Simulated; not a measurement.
HfSiO4: Sn on a Hf site

Computed with a plane-wave PAW code (scalar-relativistic, PAW set soft_2): PBEsol, no spin polarisation, 420 eV cutoff, k-mesh 2×2×2.

The relaxed host crystal (Kohn–Sham gap 5.37 eV):

```
Hf Si O
1.0
    -3.29101    3.29101    2.98307
     3.29101   -3.29101    2.98307
     3.29101    3.29101   -2.98307
Hf Si O
2 2 8
Direct
  0.00000 0.00000 0.00000
  0.75000 0.25000 0.50000
  0.25000 0.75000 0.50000
  0.50000 0.50000 0.00000
  0.13333 0.31813 0.81521
  0.06813 0.75292 0.68479
  0.06813 0.38333 0.31521
  0.50292 0.31813 0.18479
  0.68187 0.49708 0.81521
  0.61667 0.93187 0.68479
  0.24708 0.93187 0.31521
  0.68187 0.86667 0.18479
```

Supercell of 36 atoms, rows of the matrix [[1,0,1],[0,1,1],[-2,-2,-1]] times the cell vectors; Sn on a Hf site at (0.000, 0.000, 0.000) in fractions of the cell above. Atoms are relaxed at the host's cell. The cell loses 1 of its 6 Hf, so this is a heavily doped crystal.

Distances from the Sn atom (Å), by shell of the perfect crystal:

| shell | perfect crystal | relaxed, charge 0 |
| --- | --- | --- |
| 4 O | 2.11 | 2.12 |
| 4 O | 2.25 | 2.27 |
| 2 Si | 2.98 | 2.99 |

| charge | gap of the cell on the mesh (eV) | carriers |
| --- | --- | --- |
| 0 | 3.26 | none in the bands |

On this mesh the host's own supercell has a gap of 5.38 eV.

Formation energy of the neutral defect: 6.49 eV, taking atoms from and to the elements' standard states (no corrections for gases), so it belongs to those chemical potentials alone.

Caveats: semilocal functionals make gaps too small, which shifts levels too; small supercell, so energies and levels can be off by tenths of an eV; the atoms kept the symmetry of the start, so a distorted state could lie lower.

Time and hardware: 4 of the runs behind this (inputs of 12 to 36 atoms) needed 4.2 to 20 s of wall time each, on 8 threads of Arm Neoverse V2. For example: PBEsol single point (36 atoms), 4.2 s; PBEsol relaxation (36 atoms), 15 s; PBEsol cell relaxation (12 atoms), 20 s. Launch command: `dft run input.yaml --threads 8 --pin off --max-ram 16384MiB --backend cpu --events-out ev --progress --plain --runs-dir out`. This isn't a like-for-like benchmark. The machines were shared, and the program was a development build.
